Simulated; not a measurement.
# Structures of InAs: which is lowest?

Plane-wave DFT with scalar-relativistic PAW potentials, cutoff 420 eV, Γ-centred meshes chosen by cell and gap, Gaussian smearing with energies taken to zero width. Every cell was relaxed (cell and atoms) in a run of its own, within the symmetry of its start. Functional: LDA.

Relaxed structures (starts from databases or built by putting these elements on another compound's sites):
A. P6_3mc, 4 atoms in the computed cell, a = 4.251 Å, c = 6.988 Å; sites (symmetry × multiplicity) In 3m. × 2, As 3m. × 2; start: database
B. F-43m, 2 atoms in the computed cell, a = 6.026 Å; sites (symmetry × multiplicity) In -43m × 4, As -43m × 4; start: database

**Question.** Rank them by energy. Could pressure change the order?

**Answer.**
```csv
structure,group,E − E(lowest) (meV/atom),V (Å³/atom),gap on mesh (eV)
B,F-43m,0.0,27.36,0.00
A,P6_3mc,8.6,27.34,0.00
```

B is lowest, 9 meV/atom under A. The two lowest differ in volume by under 3 %, too little for a first-order estimate of what pressure does to that pair (other pairs aren't weighed here); with rigid cells even 3 % in favour of the higher one would need about 2 GPa. Other structures may lie lower than all of these, and vibrations aren't counted.

Timing: of two timed runs behind this (LDA cell relaxation; inputs of 2 to 4 atoms), the shorter needed 48 s of wall time and the longer 1.7 min, on one thread of Intel Xeon Platinum 8375C (Ice Lake) or Intel Xeon Platinum 8488C (Sapphire Rapids). The hosts were shared, so the times are rough. The program was a development build.
